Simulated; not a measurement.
Crystal: SrAs2Pd2.

```xyz
5
Lattice="-2.1990 2.1990 5.1546 2.1990 -2.1990 5.1546 2.1990 2.1990 -5.1546" Properties=species:S:1:pos:R:3 pbc="T T T"
Pd    2.1990    0.0000    2.5773
Pd    0.0000    2.1990    2.5773
Sr    0.0000    0.0000    0.0000
As    0.0000    0.0000    3.8784
As    0.0000    0.0000    6.4307
```

The cell is a database's computed one.

Base run:

```yaml
Program: an electronic-structure code
Functional: revPBE
Potentials_or_basis: built-in PAW
Cutoff: "420 eV (not typed: the program's choice for these potentials)"
k_mesh: 9 × 9 × 9
Occupations: fermi-dirac, width 0.05 eV
Spin: no spin polarisation
```

Its results: band gap on the k mesh none (metal or under the smearing width); pressure 3.8 GPa; largest force 0.084 eV/Å.

Q: After a change of settings the same cell gave: band gap on the k mesh none (metal or under the smearing width); pressure 7.9 GPa; largest force 0.187 eV/Å. Which change was it?
A. functional from revPBE to r2SCAN; cutoff from 420 eV (not typed: the program's choice for these potentials) to 500 eV (not typed: the program's choice for these potentials)
B. functional from revPBE to PBE; occupations from fermi-dirac, width 0.05 eV to gaussian, width 0.012 eV
C. functional from revPBE to BLYP

A: C.

Caveats: the PAW data sets come from PBE, with cores solved anew for the run's functional, which leaves a small shift of forces and pressure.

Wall time of the runs with 5 atoms in the input: PBE single point (3 runs), 2.5 to 3.2 s each; BLYP band structure, 7.3 s; revPBE band structure, 9.1 s; r2SCAN band structure, 12 s. They ran on 2 threads of AMD EPYC 9R45 (Zen 5). The times give a sense of scale, and aren't a controlled comparison. The hosts were shared with other jobs. The program was a development build.
